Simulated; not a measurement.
BP:

```xyz
2
Lattice="3.2089 0.0000 0.0000 1.6044 2.7789 0.0000 1.6044 0.9263 2.6200" Properties=species:S:1:pos:R:3 pbc="T T T"
P     4.8210    2.8185    1.9594
B     4.8535    2.7842    0.1335
```

The cell isn't the ideal one: atoms moved at random, drawn with an rms of 0.1 Å.

```yaml
Program: an electronic-structure code
Task: relaxation of the atoms
Functional: LDA
Potentials_or_basis: built-in PAW
Cutoff: "420 eV (not typed: the program's choice for these potentials)"
k_mesh: 8 × 8 × 8
Occupations: methfessel-paxton, width 0.05 eV
Spin: collinear spin, ferromagnetic start
Starting_moments: "[0.5, 0.0] μB"
```

At the start: volume 11.68 Å³/atom.

Task: Where does the relaxation end?

Result: Over 5 steps the energy falls by 112.9 meV/atom; space group F-43m (No. 216, to 0.05 Å); moment 0.00 μB per cell.

Step by step:
```csv
step,energy change (eV),largest force (eV/Å)
1,0.0000,3.2695
2,-0.1577,1.7162
3,-0.2258,0.0103
4,-0.2258,0.0104
5,-0.2258,0.0000
```

Final structure:
```
CELL_PARAMETERS angstrom
3.20885 0.00000 0.00000
1.60443 2.77895 0.00000
1.60443 0.92632 2.62002
ATOMIC_POSITIONS crystal
P 0.74531 0.74992 0.77439
B 0.99531 0.99992 0.02439
```

Caveat: the PAW data sets come from PBE, with cores solved anew for the run's functional, which leaves a small shift of forces and pressure; the starting moments weren't kept; the thresholds are loose for stress.

The LDA relaxation behind this (2 atoms in its input) needed 38 s (wall time) on 2 threads of Arm Neoverse V1, with a peak memory of 0.45 GiB. Command: `dft run input.yaml --threads 2 --pin off --max-ram 5120MiB --backend cpu --events-out ev --progress --plain --runs-dir out`. The host was shared with other jobs. The program was a development build.
